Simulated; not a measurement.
**In2Te3: the effect of functional**

Crystal: In2Te3.

```
CELL_PARAMETERS angstrom
-2.23709 6.70678 3.22436
2.23709 -6.70678 3.22436
2.23709 6.70678 -3.22436
ATOMIC_POSITIONS crystal
Te 0.37098 0.02343 0.34755
Te 0.97318 0.97318 0.00000
Te 0.67588 0.02343 0.65245
In 0.07875 0.24005 0.83869
In 0.40136 0.24005 0.16131
```

The cell is a database's computed one.

Alike in all runs:

| Item | Value |
| --- | --- |
| Program | unnamed code |
| Task | band structure |
| Potentials or basis | built-in PAW |
| Cutoff | 420 eV (not typed: the program's choice for these potentials) |
| k mesh | 7 × 7 × 7 |
| Occupations | fermi-dirac, width 0.05 eV |
| Spin | no spin polarisation |

Problem. One run gave: gap on the mesh none; pressure -1.8 GPa; largest force 0.10 eV/Å. Which functional did it use?
A. LDA
B. PBEsol
C. PBE

Solution. B.

```csv
functional,gap on the mesh (eV),pressure (GPa),largest force (eV/Å)
LDA,none,-3.0,0.22
PBE,0.13,0.0,0.06
PBEsol,none,-1.8,0.10
```

Caveats: spin-orbit coupling is left out, which moves the levels of the heavy elements; the PAW data sets come from PBE, with cores solved anew for the run's functional, which leaves a small shift of forces and pressure (some runs).

A gap of «none» marks a metal or a gap under the smearing width.

Wall time of the runs with 5 atoms in the input: PBEsol band structure, 52 s on 2 threads of Intel Xeon Platinum 8259CL (Skylake/Cascade Lake); PBE band structure, 53 s on 2 threads of Intel Xeon Platinum 8259CL (Skylake/Cascade Lake); LDA band structure, 2.1 min on one thread of Intel Xeon at 2.3 GHz. This isn't a like-for-like benchmark. The hosts were shared, and the program was a development build.
